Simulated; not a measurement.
TiNi:

```
Ni Ti
1.0
     2.98807    0.00000    0.00000
     0.00000    2.98807    0.00000
     0.00000    0.00000    2.98807
Ni Ti
1 1
Direct
  0.00000 0.00000 0.00000
  0.50000 0.50000 0.50000
```

The cell comes from a database or a generator and needn't be the stable form of this composition.

- Program: an electronic-structure code
- Task: relaxation of cell and atoms
- Functional: LDA
- Potentials or basis: built-in PAW
- Cutoff: 420 eV (not typed: the program's choice for these potentials)
- k mesh: 9 × 9 × 9
- Occupations: fermi-dirac, width 0.05 eV
- Spin: collinear spin, ferromagnetic start
- Starting moments: [1.0, 1.0] μB

At the start: volume 13.34 Å³/atom.

Task: How do energy, volume and symmetry change on relaxing?

Result: It ends after 3 steps and the volume is 12.67 Å³/atom (-5.0 %); space group Pm-3m (No. 221, to 0.05 Å); moment 0.00 μB per cell.

The path:
```
step  energy change (eV)  largest force (eV/Å)  volume (Å³)
   1              0.0000                0.0000        26.68
   2             -0.0386                0.0000        25.34
   3             -0.0380                0.0000        25.34
```

Final structure:
```
Ni Ti
1.0
     2.93740    0.00000    0.00000
     0.00000    2.93740    0.00000
     0.00000    0.00000    2.93740
Ni Ti
1 1
Direct
  0.00000 0.00000 0.00000
  0.50000 0.50000 0.50000
```

Caveat: the plane-wave basis is chosen anew once the cell has moved, so the energies of steps on either side of that aren't comparable; the PAW data sets come from PBE, with cores solved anew for the run's functional, which leaves a small shift of forces and pressure; the starting moments weren't kept.

Run time: the LDA cell relaxation behind this (2 atoms in its input) needed 2.4 s of wall time on 2 threads of AMD EPYC 9R45 (Zen 5), with a peak memory of 0.4 GiB. Launch command: `dft run input.yaml --threads 2 --pin off --max-ram 5632MiB --backend cpu --events-out ev --progress --plain --runs-dir out`. The host was shared, and the program was a development build.
